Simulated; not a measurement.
**Two inputs for KSn2P3O12**

This input was run with an electronic-structure code:

```yaml
crystal:
  lattice:
    - [4.16905, 2.4070021398, 7.8502666667]
    - [-4.16905, 2.4070021398, 7.8502666667]
    - [0.0, -4.8140042795, 7.8502666667]
  atoms:
    - { symbol: K, position: [0.5, 0.5, 0.5] }
    - { symbol: K, position: [0.0, 0.0, 0.0] }
    - { symbol: Sn, position: [0.1542228653, 0.1542228653, 0.1542228653] }
    - { symbol: Sn, position: [0.8457771347, 0.8457771347, 0.8457771347] }
    - { symbol: Sn, position: [0.3529079666, 0.3529079666, 0.3529079666] }
    - { symbol: Sn, position: [0.6470920334, 0.6470920334, 0.6470920334] }
    - { symbol: P, position: [0.0420828096, 0.458604463, 0.7508313142] }
    - { symbol: P, position: [0.7508313142, 0.0420828096, 0.458604463] }
    - { symbol: P, position: [0.458604463, 0.7508313142, 0.0420828096] }
    - { symbol: P, position: [0.9579171904, 0.541395537, 0.2491686858] }
    - { symbol: P, position: [0.2491686858, 0.9579171904, 0.541395537] }
    - { symbol: P, position: [0.541395537, 0.2491686858, 0.9579171904] }
    - { symbol: O, position: [0.0135970341, 0.3222314894, 0.964951184] }
    - { symbol: O, position: [0.964951184, 0.0135970341, 0.3222314894] }
    - { symbol: O, position: [0.3222314894, 0.964951184, 0.0135970341] }
    - { symbol: O, position: [0.9864029659, 0.6777685106, 0.035048816] }
    - { symbol: O, position: [0.035048816, 0.9864029659, 0.6777685106] }
    - { symbol: O, position: [0.6777685106, 0.035048816, 0.9864029659] }
    - { symbol: O, position: [0.0315711395, 0.654899937, 0.7053114713] }
    - { symbol: O, position: [0.7053114713, 0.0315711395, 0.654899937] }
    - { symbol: O, position: [0.654899937, 0.7053114713, 0.0315711395] }
    - { symbol: O, position: [0.9684288605, 0.345100063, 0.2946885287] }
    - { symbol: O, position: [0.2946885287, 0.9684288605, 0.345100063] }
    - { symbol: O, position: [0.345100063, 0.2946885287, 0.9684288605] }
    - { symbol: O, position: [0.8884660107, 0.4779073918, 0.7128727933] }
    - { symbol: O, position: [0.7128727933, 0.8884660107, 0.4779073918] }
    - { symbol: O, position: [0.4779073918, 0.7128727933, 0.8884660107] }
    - { symbol: O, position: [0.1115339893, 0.5220926082, 0.2871272067] }
    - { symbol: O, position: [0.2871272067, 0.1115339893, 0.5220926082] }
    - { symbol: O, position: [0.5220926082, 0.2871272067, 0.1115339893] }
    - { symbol: O, position: [0.2449867006, 0.3634533954, 0.6182976422] }
    - { symbol: O, position: [0.6182976422, 0.2449867006, 0.3634533954] }
    - { symbol: O, position: [0.3634533954, 0.6182976422, 0.2449867006] }
    - { symbol: O, position: [0.7550132994, 0.6365466046, 0.3817023578] }
    - { symbol: O, position: [0.3817023578, 0.7550132994, 0.6365466046] }
    - { symbol: O, position: [0.6365466046, 0.3817023578, 0.7550132994] }
kpoints:
  mp_grid: { grid: [3, 3, 3] }
scf:
  occupations: { method: fermi_dirac, width: 0.02 }
  mixing: { algorithm: msr1, beta: 0.1, ndim: 8 }
hamiltonian:
  xc: pbe
  pseudopotentials: { kind: paw }
output:
  forces: true
  stress: true
  populations: true
  efg:
    quadrupole_moments_barn: { K: 0.0603, Sn: -0.132, O: -0.02558 }
    contact_densities: true
```

The quadrupole moment typed for Sn is that of the 23.9 keV Mössbauer state of ¹¹⁹Sn; the ground state has I = 1/2 and no quadrupole moment.

```sh
dft run input.yaml --threads 4 --pin off --max-ram 8192MiB --backend cpu --events-out ev --progress --plain --runs-dir out
```

It converged. Of its output the block on the nuclei alone is shown, without the SCF iterations, energies, forces and stress (one atom of each set):

```
--- PAW observables at the nuclei: V_zz in 10²¹ V/m², potentials from the cell's mean, atoms counted from 1 ---
  atom   1  K  V_zz =    -2.952215   η = 0.0000   by run symmetry: allowed   C_q = -4.3045 MHz
            electrostatic potential = -2067.739461 V   contact ρ = 34766.723311 e/Å³
  atom   2  K  V_zz =    -2.325078   η = 0.0000   by run symmetry: allowed   C_q = -3.3901 MHz
            electrostatic potential = -2066.805990 V   contact ρ = 34766.349507 e/Å³
  atom   3  Sn V_zz =    -1.517394   η = 0.0000   by run symmetry: allowed   C_q = +4.8431 MHz
            electrostatic potential = -8168.277269 V   contact ρ = 1236221.749870 e/Å³
  atom   5  Sn V_zz =    -2.406280   η = 0.0000   by run symmetry: allowed   C_q = +7.6802 MHz
            electrostatic potential = -8168.192252 V   contact ρ = 1236217.159897 e/Å³
  atom   7  P  V_zz =    +0.599173   η = 0.6603   by run symmetry: allowed
            electrostatic potential = -1489.744875 V   contact ρ = 16007.149484 e/Å³
  atom  13  O  V_zz =   +11.646937   η = 0.2879   by run symmetry: allowed   C_q = -7.2039 MHz
            electrostatic potential = -621.414880 V   contact ρ = 2155.797518 e/Å³
  atom  19  O  V_zz =   +10.980542   η = 0.4146   by run symmetry: allowed   C_q = -6.7917 MHz
            electrostatic potential = -621.336024 V   contact ρ = 2156.321817 e/Å³
  atom  25  O  V_zz =   +12.215073   η = 0.2483   by run symmetry: allowed   C_q = -7.5553 MHz
            electrostatic potential = -621.387623 V   contact ρ = 2155.431675 e/Å³
  atom  31  O  V_zz =   +11.136971   η = 0.4734   by run symmetry: allowed   C_q = -6.8885 MHz
            electrostatic potential = -621.483398 V   contact ρ = 2156.052839 e/Å³
```

**Question.** Can these gradients be trusted, and how do they compare with a run on standard settings?

**Answer.** They agree with the standard run. Against the standard input the change is `scf.mixing.algorithm`: not typed → msr1; `scf.mixing.beta`: not typed → 0.1; `scf.mixing.ndim`: not typed → 8. A site carries the number of its first atom; V_zz in 10²¹ V/m².

```csv
site,V_zz standard,η standard,V_zz here,η here
K1,-2.95,0.00,-2.95,0.00
K2,-2.33,0.00,-2.33,0.00
Sn3,-1.52,0.00,-1.52,0.00
Sn5,-2.41,0.00,-2.41,0.00
P,0.60,0.66,0.60,0.66
O13,11.65,0.29,11.65,0.29
O19,10.98,0.41,10.98,0.41
O25,12.22,0.25,12.22,0.25
O31,11.14,0.47,11.14,0.47
```

All printed values agree. Mixing, solver and start steer the path to self-consistency, not the state that is reached here.

On the reference run: Without spin–orbit coupling (the program notes it for Sn) the gradients can shift by some per cent, and by up to a factor of two, as the program warns.

Timing: of two timed runs behind this (inputs of 36 atoms), the shorter needed 18 s of wall time and the longer 68 s, on 4 threads of Arm Neoverse V2. The hosts were shared with other jobs. The program was a development build.
